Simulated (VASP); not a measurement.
# GaP: local potentials

GaP, F-43m (no. 216), 2 atoms in the cell. R2SCAN, local potentials; PAW potentials Ga_d, P (PBE set).

## Input

INCAR.step1:
```
PREC = Accurate ; ENCUT = 700
EDIFF = 1E-6 ; ISMEAR = 0
SIGMA = 0.02 ; LASPH = T
LREAL = F ; ALGO = Normal
NELM = 120 ; LWAVE = T
LCHARG = F ; NBANDS = 16
KPAR = 2 ; METAGGA = R2SCAN
LMIXTAU = T ; LVHAR = T
```

INCAR.step2, as INCAR.step1 but for:
```
- LWAVE = T
- LVHAR = T
+ ISTART = 1
+ LWAVE = F
+ LVTOT = T
```

KPOINTS:
```
Automatic mesh
0
Gamma
  12 12 12
  0 0 0
```

POSCAR:
```
GaP
1.0
    0.0000000000      2.7252500000      2.7252500000
    2.7252500000      0.0000000000      2.7252500000
    2.7252500000      2.7252500000      0.0000000000
Ga P
1 1
Direct
    0.0000000000      0.0000000000      0.0000000000
    0.7500000000      0.7500000000      0.7500000000
```

Commands (each step's output is kept before the next begins):
```
cat potpaw_PBE.64/Ga_d/POTCAR potpaw_PBE.64/P/POTCAR > POTCAR
cp INCAR.step1 INCAR
mpirun -np 2 vasp_std > vasp.out
mv LOCPOT LOCPOT.hartree
cp INCAR.step2 INCAR
mpirun -np 2 vasp_std > vasp.out
mv LOCPOT LOCPOT.total
```

## Result

- Top filled level over the potential at the emptiest point (eV): -3.81
- Mean exchange-correlation potential (eV): -10.55
- Exchange-correlation potential at the emptiest point (eV): -7.30

Limits: the top filled level is the valence top on the mesh where the run has a gap and the Fermi level where it has none, and both move with the k mesh; with a meta-GGA the file holds only the multiplicative part of the exchange-correlation potential.

VASP 6.6.1 took 82 s on 2 cores (Intel Xeon 6975P-C (Granite Rapids)), a shared host.
